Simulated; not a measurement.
Input of a run:

Contents of input.yaml:

```yaml
crystal:
  lattice:
    - [0.0, 3.218, 3.218]
    - [3.218, 0.0, 3.218]
    - [3.218, 3.218, 0.0]
  atoms:
    - { symbol: La, position: [0.0, 0.0, 0.0] }
    - { symbol: Te, position: [0.5, 0.5, 0.5] }
hamiltonian:
  xc: pbesol
  pseudopotentials: { kind: paw }
  hubbard: { sites: [{ species: La, l: f, u_eff: 3.0 }] }
kpoints:
  mp_grid: { grid: [7, 7, 7] }
scf:
  occupations: { method: fermi_dirac, width: 0.05 }
output:
  forces: true
  stress: true
  eigenvalues: true
relax:
  f_tol: 0.01
  max_steps: 40
  cell: { stress_tol: 0.05 }
```

Potentials or basis: built-in PAW.

Launch:

```bash
$ dft run input.yaml --threads 2 --pin off --max-ram 5632MiB --backend cpu --events-out ev --progress --plain --runs-dir out
```

Problem. What does it give for the relaxed cell?

Solution. a = 4.531 Å, b = 4.531 Å, c = 4.531 Å, α = 60.00°, β = 60.00°, γ = 60.00°.

Problem. What does it give for the space group after relaxing (to 0.05 Å)?

Solution. Fm-3m (No. 225).

Problem. What does it give for the band gap on the k mesh?

Solution. None (metal or under the smearing width).

Problem. Predict the relaxed volume.

Solution. 32.89 Å³/atom.

The path:
```
step  energy change (eV)  largest force (eV/Å)  volume (Å³)
   1              0.0000                0.0000        66.65
   2             -0.0010                0.0000        65.09
   3             -0.0023                0.0000        65.79
   4             -0.0022                0.0000        65.79
```

Caveat: the magnetic or orbital state may not be the lowest; the plane-wave basis is chosen anew once the cell has moved, so the energies of steps on either side of that aren't comparable; U without spin polarisation on a metal has little footing; the PAW data sets come from PBE, with cores solved anew for the run's functional, which leaves a small shift of forces and pressure; the U is typed as a test and isn't derived for this compound. Spin-orbit coupling is left out, which matters for the levels of La, Te.

Run time: the PBEsol+U cell relaxation behind this (2 atoms in its input) took 5.2 s on 2 threads of AMD EPYC 7R13 (Zen 3), with a peak memory of 0.44 GiB. The host was shared with other jobs. The program was a development build.
